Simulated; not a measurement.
NbW under changes of volume

One of the cells (16.911 Å³/atom); the others are scaled copies at fixed shape and fractional positions:

```xyz
2
Lattice="1.6174 -2.2736 0.0000 1.6174 2.2736 0.0000 0.0000 0.0000 4.5985" Properties=species:S:1:pos:R:3 pbc="T T T"
W     1.6174    0.0000    2.2992
Nb    0.0000    0.0000    0.0000
```

The cell comes from a database or a generator and needn't be the stable form of this composition.

* Program: an electronic-structure code
* Functional: r2SCAN
* Potentials or basis: all-electron LAPW, scalar-relativistic
* Cutoff: 273 eV (chosen from the basis error)
* Basis error allowed: 0.001 eV/atom
* k mesh: 10 × 10 × 6
* Occupations: fermi-dirac, width 0.05 eV
* Spin: no spin polarisation

| volume (Å³/atom) | energy over the lowest point (meV/atom) | pressure (GPa) |
| --- | --- | --- |
| 15.896 | 35.35 | 14.3 |
| 16.234 | 11.83 | 8.2 |
| 16.572 | 0.46 | 2.8 |
| 16.911 | 0.00 | -2.1 |
| 17.249 | 9.38 | -6.5 |
| 17.587 | ? | ? |
| 17.925 | 53.94 | -14.2 |

Q: What does the run at 17.587 Å³/atom give?

A: Energy over the lowest point 27.64 meV/atom; pressure -10.5 GPa.

Worked out: A Birch-Murnaghan fit of order 3 (a polynomial in V^(-2/3)) to the other rows has its minimum at 16.76 Å³/atom with B0 = V·E''(V) = 242 GPa and B' = 4.1 at fixed shape and positions, which overstates the stiffness. It gives 27.66 meV/atom at 17.587 Å³/atom, against the run's 27.64, and -dE/dV = -10.6 GPa, against -10.5.

Energies are extrapolated to zero smearing.

The runs don't all hold the same shells in valence.

Cost: 7 timed runs behind this (r2SCAN single point; inputs of 2 atoms) took 1.8 to 2 min of wall time each (median 2 min), on one thread of Intel Xeon at 2.5 GHz (Skylake/Cascade Lake). Launch command: `dft run input.yaml --threads 1 --pin off --max-ram 3072MiB --backend cpu --events-out ev --progress --plain --runs-dir out`. The hosts were shared with other jobs. The program was a development build.
